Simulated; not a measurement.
# Where the states of YCo₃B₂ lie

```
Y Co B
1.0
     5.03300    0.00000    0.00000
    -2.51650    4.35871    0.00000
     0.00000    0.00000    3.03800
Y Co B
1 3 2
Direct
  0.00000 0.00000 0.00000
  0.50000 0.00000 0.50000
  0.50000 0.50000 0.50000
  0.00000 0.50000 0.50000
  0.33333 0.66667 0.00000
  0.66667 0.33333 0.00000
```

The geometry is COD entry 1510629, unchecked; take it as a test cell.

The calculation used DFT, PBE, all-electron LAPW, scalar-relativistic.

Sampling and basis: a Γ-centred 7×7×10 k mesh, Fermi–Dirac smearing of 0.05 eV, basis error target 0.5 meV/atom, spin-polarised from start moments Co2 2, Co3 2, Co4 2 μB (the moments died away, and the run ended non-magnetic).

States per eV and cell, averaged over 0.6 eV, from -10.6 to 6.6 eV, with energies (bin centres) from the Fermi level; empty bins are left out. The partial columns, the largest 5 alone, are projections on Löwdin-orthogonalised atomic shells (those that the program's projection atoms carry: the occupied ones and, for some elements, an empty d or f shell; other empty shells have no column), summed over atoms of an element. Weights on diffuse s and p shells depend on that basis and aren't pure angular character.

```
E (eV)  total  Co 3d  B 2p  Y 4d  B 2s  Co 4s
 -10.4   0.17   0.01  0.00  0.00  0.06   0.07
  -9.8   0.50   0.02  0.03  0.01  0.18   0.19
  -9.2   0.88   0.04  0.07  0.03  0.35   0.30
  -8.6   0.83   0.05  0.09  0.06  0.36   0.22
  -8.0   1.32   0.09  0.14  0.13  0.62   0.25
  -7.4   1.69   0.26  0.15  0.16  0.89   0.17
  -6.8   1.25   0.37  0.06  0.08  0.67   0.05
  -6.2   0.29   0.06  0.11  0.02  0.05   0.04
  -5.6   0.65   0.16  0.27  0.05  0.06   0.08
  -5.0   1.85   0.50  0.85  0.12  0.08   0.19
  -4.4   2.76   1.06  1.14  0.13  0.12   0.19
  -3.8   3.82   1.93  1.30  0.15  0.14   0.12
  -3.2   6.66   4.01  1.85  0.30  0.14   0.08
  -2.6   7.10   4.99  1.07  0.71  0.03   0.12
  -2.0   6.47   5.23  0.57  0.40  0.02   0.10
  -1.4   7.42   6.22  0.23  0.56  0.01   0.18
  -0.8  11.42  10.15  0.38  0.54  0.03   0.12
  -0.2   5.39   4.42  0.41  0.31  0.04   0.05
   0.4   2.22   1.47  0.39  0.18  0.05   0.04
   1.0   3.87   2.06  0.58  0.97  0.05   0.07
   1.6   4.65   2.20  0.78  1.20  0.07   0.17
   2.2   1.95   0.62  0.45  0.62  0.06   0.05
   2.8   1.58   0.41  0.49  0.52  0.08   0.01
   3.4   1.15   0.30  0.33  0.43  0.05   0.00
   4.0   2.81   0.73  0.69  1.03  0.25   0.02
   4.6   3.27   0.66  0.87  1.23  0.32   0.03
   5.2   3.03   0.49  0.85  1.18  0.31   0.04
   5.8   2.64   0.26  0.65  1.21  0.27   0.04
   6.4   3.50   0.26  1.07  1.55  0.24   0.05
```

**Question.** Which of the resolved shells contributes most within 0.3 eV of the Fermi level?

**Answer.** Co 3d, with 74 % of all states there; B 2p follows with 11 %.

**Question.** Where is the centre of the filled Co 3d states between -14 eV and the top of the filled states?

**Answer.** -1.91 eV from the Fermi level.

Timing: the run behind this (6 atoms in its input) needed 66 s of wall time on 2 threads (processor not recorded). The program was a development build.
